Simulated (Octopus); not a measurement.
CsH:

```
Cs H
1.0
     0.00000    3.18800    3.18800
     3.18800    0.00000    3.18800
     3.18800    3.18800    0.00000
Cs H
1 1
Direct
  0.00000 0.00000 0.00000
  0.50000 0.50000 0.50000
```

| Property | Result |
| --- | --- |
| Program | Octopus 16.4 |
| Task | single point |
| Functional | PBE |
| Potentials or basis | pseudodojo_pbe (PseudoDojo 0.5, PBE) |
| Grid spacing | 0.141 Å |
| k mesh | 7 × 7 × 7 |
| Occupations | fermi-dirac, width 0.05 eV |
| Spin | no spin polarisation |

On this cell: largest force zero by symmetry; band gap on the k mesh 2.58 eV, direct.

The same run follows on a disturbed copy (atoms moved at random, drawn with an rms of 0.05 Å):

```xyz
2
Lattice="0.0000 3.1880 3.1880 3.1880 0.0000 3.1880 3.1880 3.1880 0.0000" Properties=species:S:1:pos:R:3 pbc="T T T"
Cs    0.0377    0.0137    0.0373
H     3.1863    3.2180    3.1716
```

What does the disturbed cell give?

The energy moves by +0.6 meV/atom; largest force 0.035 eV/Å; band gap on the k mesh 2.58 eV, direct.

Forces on the atoms (eV/Å):
```
Cs  -0.020  0.008 -0.027
H    0.020 -0.008  0.027
```

Caveats: spin-orbit coupling is left out, which moves the levels of the heavy elements; an odd mesh through Γ misses points on the zone boundary, where band edges often lie.

Of two timed runs behind this (PBE single point; inputs of 2 atoms), the shorter needed 3.1 min of wall time and the longer 27 min, on one thread of Arm Neoverse V1. Launch command: `OMP_NUM_THREADS=1 octopus > out.log`. The hosts were shared with other jobs, which can slow a run.
